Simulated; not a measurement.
**A vibration from a frozen displacement in ZrS$_{2}$**

Level of theory: DFT PBE+D3(BJ), scalar-relativistic, plane waves, PAW. Settings: plane waves to 420 eV, k-mesh 12×12×6 (Γ-centred), Gaussian smearing 0.05 eV. No spin polarisation. Energies are free energies at this smearing, counted from the undisturbed cell; pressure is positive in compression.

The starting cell (relaxed at this level):

```yaml
crystal:
  lattice:
    - [3.63502, 0.00000, 0.00000]
    - [-1.81751, 3.14802, 0.00000]
    - [0.00000, 0.00000, 5.72275]
  atoms:
    - { symbol: Zr, position: [0.00000, 0.00000, 0.00000] }
    - { symbol: S, position: [0.33333, 0.66667, 0.25525] }
    - { symbol: S, position: [0.66667, 0.33333, 0.74475] }
```

Every S atom is moved by x along the Cartesian unit vector (-0.519, -0.300, 0.800); the cell and all other atoms stay fixed. The cell's volume is 65.49 Å³; the moved atoms weigh 64.120 u together and the others 91.224 u. Some rows repeat others by symmetry and weren't run.

```
  x (Å)  ΔE (meV/cell) total force on the moved atoms along the move (eV/Å) pressure (GPa)
-0.3000         551.29                                                4.1509          3.0359
-0.2625         409.04                                                3.4474          2.2608
-0.2250         291.89                                                2.8109          1.6138
-0.1875         197.44                                                2.2358          1.0865
-0.1500         123.51                                                1.7155          0.6700
-0.1125          68.19                                                1.2420          0.3558
-0.0750          29.89                                                0.8060          0.1369
 0.0000           0.00                                                0.0000         -0.0350
 0.0750          29.89                                               -0.8060          0.1369
 0.1125          68.19                                               -1.2420          0.3558
 0.1500         123.51                                               -1.7155          0.6700
 0.1875         197.44                                               -2.2358          1.0865
 0.2250         291.89                                               -2.8109          1.6138
 0.2625         409.04                                               -3.4474          2.2608
 0.3000         551.29                                               -4.1509          3.0359
```

Question: What frequency belongs to this motion?

Answer: The force constant is k = −dF/dx = 10.747 eV/Å², from the parabola through x = -0.0750, 0 and 0.0750. In every cell the moved atoms swing against the rest, so the mass is μ = m₁m₂/(m₁ + m₂) = 37.654 u, and ν̃ = 521.5 cm⁻¹ × √(|k|/μ) = 279 cm⁻¹. The pattern needn't be a normal mode: ν̃² is then a weighted mean of the squared nonzero frequencies at the zone centre of this cell, taken without macroscopic field, so it lies between the lowest and the highest of them.

Question: How far does the harmonic law reach?

Answer: At x = -0.300 Å, kx²/2 = 483.63 meV against the computed 551.29 meV (+14.0 %): the well stiffens in this direction at large amplitude.

Question: The pressure changes with x². What does that say about the frequency under compression?

Answer: With E = k(V)x²/2, k ∝ V^(−2γ) and x scaling with the cell as V^(1/3), P − P0 = −∂E/∂V = (2γ − 2/3) ΔE/V. At x = 0.1125 Å, V(P − P0) = 65.49 × 0.39080 / 160.2 eV = 159.73 meV and ΔE = 68.19 meV, so γ = 1/3 + V(P − P0)/(2ΔE) = 1.50. This is the Grüneisen parameter of the motion under uniform scaling of the cell: shrinking the cell evenly by 1 % in volume raises the frequency by about 1.50 %.

Run times: 8 of the runs behind this (PBE+D3(BJ) single point; inputs of 3 atoms) needed 6.9 to 37 s of wall time each (median 28 s), on one thread of AMD EPYC 7R43 (Zen 3). Launch command: `dft run input.yaml --threads 1 --pin off --max-ram 2560MiB --backend cpu --events-out ev --progress --plain --runs-dir out`. The hosts were shared with other jobs. The program was a development build.
